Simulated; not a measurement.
**Na2S: the effect of functional**

Crystal: Na2S.

```
S Na
1.0
     0.00000    3.29518    3.29518
     3.29518    0.00000    3.29518
     3.29518    3.29518    0.00000
S Na
1 2
Direct
  0.00000 0.00000 0.00000
  0.75000 0.75000 0.75000
  0.25000 0.25000 0.25000
```

The cell isn't the ideal one: volume scaled by 1.02.

Alike in all runs:

| Quantity | Value |
| --- | --- |
| Program | unnamed code |
| Task | single point |
| Potentials or basis | all-electron LAPW, scalar-relativistic |
| Basis error allowed | 0.002 eV/atom |
| k mesh | 7 × 7 × 7 |
| Occupations | fermi-dirac, width 0.05 eV |
| Spin | no spin polarisation |

Question: One run gave: gap on the mesh 2.18 eV; pressure -2.6 GPa. Which functional did it use?
A. PBEsol
B. LDA
C. r2SCAN

Answer: B.

```tsv
functional	cutoff	gap on the mesh (eV)	pressure (GPa)
LDA	142 eV (chosen from the basis error)	2.18	-2.6
PBEsol	141 eV (chosen from the basis error)	2.30	-1.1
r2SCAN	142 eV (chosen from the basis error)	2.96	-1.0
```

Runs at the PBE level aren't shown here.

Wall times with 3 atoms in the input: LDA single point, 1.7 s; PBEsol single point, 1.9 s; r2SCAN single point, 2.5 s. They ran on 2 threads of Arm Neoverse V1. Each time covers all that its run computed. The hosts were shared, and the program was a development build.
